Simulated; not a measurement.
**Two runs on LuAs**

Structure from Materials Project entry mp-2017 (possibly hypothetical), not relaxed further. The listed cell was then made from it by scaling, straining or moving an atom.

First run: DFT, r2SCAN, PAW with the program's default frozen-core files, scalar-relativistic.

Command: `dft run input.yaml --threads 1 --pin off --max-ram 2048MiB --backend cpu --events-out ev --progress --plain --runs-dir out` The run took 61 s on 1 thread of Arm Neoverse V1, on a shared host, peak memory 0.64 GiB.

```yaml
crystal:
  lattice:
    - [0.0, 2.838190747, 2.838190747]
    - [2.838190747, 0.0, 2.838190747]
    - [2.838190747, 2.838190747, 0.0]
  atoms:
    - { symbol: Lu, position: [0.5, 0.5, 0.5498278701] }
    - { symbol: As, position: [0.0, 0.0, 0.0] }
kpoints:
  mp_grid: { grid: [10, 10, 10] }
scf:
  occupations: { method: fermi_dirac, width: 0.08 }
hamiltonian:
  xc: r2scan
  pseudopotentials: { kind: paw }
output:
  forces: true
  stress: true
  eigenvalues: true
  efg: { contact_densities: true }
```

Result: converged; pressure 1.35 GPa; largest force 1.075 eV/Å; no gap on the k mesh; 10 SCF iterations.

No spin–orbit coupling, which matters for the heavy atoms here.

The input is then changed:

```diff
@@ -8,7 +8,8 @@
     - { symbol: As, position: [0.0, 0.0, 0.0] }
 kpoints:
-  mp_grid: { grid: [10, 10, 10] }
+  mp_grid: { grid: [12, 12, 12] }
 scf:
-  occupations: { method: fermi_dirac, width: 0.08 }
+  occupations: { method: gaussian, width: 0.1 }
+  initial_density: { chi_scale: 0.0 }
 hamiltonian:
   xc: r2scan
```

Q: What does the second run give?

A: It converged; energy at zero smearing -0.1 meV/atom from the first run; pressure 1.36 GPa; largest force 1.068 eV/Å; no gap on the k mesh; 8 SCF iterations.

The results part of its log:

```
SCF 1 converged in 8 iterations: F = -19611.581177 eV  dr2 = 4.22e-8
  greatest PAW one-centre occupation: 0.999 electrons in one spin orbital (limit 2), on the As atom at site 1 (counted from 0), in its partial waves of l = 2
SCF converged after 8 iterations
Free energy (F): -19611.581177 eV
Harris-Foulkes:  -19611.581177 eV  (|F-HF|=2.86e-8)
Internal energy: -19611.580767 eV  (E = F + TS)
E sigma→0 (E₀):  -19611.580972 eV
Entropy (-TS):   -0.000410 eV (-0.205 meV/atom)
Fermi energy:    13.543397 eV
--- Per-component energies (eV) ---
  E_band       = -202.695817
  E_kinetic    = 524.959246
  E_local      = -8235.042510  (includes V_loc(G=0)·N_el)
  E_nonlocal   = -100.844613
  E_hartree    = 3691.794262
  E_xc         = -290.964062
  E_vxc        = -379.151822  (∫ρ·V_xc dr)
  E_paw        = -9230.853674  (= ΣΔE_a)
  E_vpaw       = 583.643095  (= ΣTr[D̂ρ^β])
  E_aug_tail   = 0.000007  (compensation charges beyond the density's cutoff)
  E_vtau       = 20.147222  (kinetic-family band-sum trace: ∫τ·v_τ [+ j·A + Jᵃ·Aᵃ] dr)
  E_ewald      = -5969.849537
  E_core_change = -0.779885  (= ΣΔE_core)
  E_smearing   = -0.000410  (= −TS)
  E_closure    = 0.000000  (closes the sum)
  Σ components = -19611.581177   (vs F -19611.581177, Δ=0.00e0)
--- Forces (eV/Å), atoms counted from 1 ---
  atom   1  Lu    -0.75516846    -0.75516846     0.00000000
  atom   2  As     0.75504386     0.75504386     0.00000000
  max |Σ_I F_I| component: 1.25e-4 eV/Å
--- Stress (GPa, compression-positive) ---
        2.158045      -0.697992      -0.000000
       -0.697992       2.158045       0.000000
       -0.000000       0.000000      -0.221979
  P = ⅓ Tr σ = 1.3647 GPa (13.647 kbar)
--- PAW observables at the nuclei: V_zz in 10²¹ V/m², potentials from the cell's mean, atoms counted from 1 ---
  atom   1  Lu V_zz =    -2.356226   η = 0.0699   by run symmetry: allowed
            electrostatic potential = -13869.803029 V   contact ρ = 6961536.977630 e/Å³
  atom   2  As V_zz =    -1.388692   η = 0.3107   by run symmetry: allowed
            electrostatic potential = -4521.134935 V   contact ρ = 235282.138870 e/Å³
--- Band table (eV; the first three rows and the last of 280) ---
  k-point 0: bands = ["-44.3529", "-21.7313", "-21.7307", "-21.7148", "-21.7123", "-21.7111", "-14.3609", "-14.3544", "-14.3538", "1.3347", "8.4402", "8.4418", "8.4439", "8.4899", "8.5309", "8.5319", "8.5340", "13.5587", "13.6221", "13.6535", "15.1792", "15.5200", "15.6198", "16.2259"]
  k-point 1: bands = ["-44.3526", "-21.7315", "-21.7308", "-21.7147", "-21.7122", "-21.7110", "-14.3692", "-14.3560", "-14.3542", "1.4233", "8.4403", "8.4439", "8.4465", "8.4912", "8.5287", "8.5301", "8.5337", "12.8739", "13.2974", "13.3855", "15.3316", "15.5148", "15.6409", "16.8110"]
  k-point 2: bands = ["-44.3519", "-21.7319", "-21.7312", "-21.7146", "-21.7121", "-21.7108", "-14.3943", "-14.3576", "-14.3554", "1.6781", "8.4330", "8.4548", "8.4572", "8.4948", "8.5228", "8.5243", "8.5338", "11.6976", "12.6404", "12.7194", "15.6908", "15.7007", "15.8184", "17.9003"]
  k-point 279: bands = ["-44.3479", "-21.7302", "-21.7297", "-21.7130", "-21.7124", "-21.7088", "-14.4682", "-14.4083", "-14.4004", "2.7095", "8.4630", "8.4633", "8.5024", "8.5124", "8.5134", "8.5154", "8.5210", "9.9182", "11.9669", "12.3367", "13.6469", "16.8358", "17.3051", "18.8548"]
```
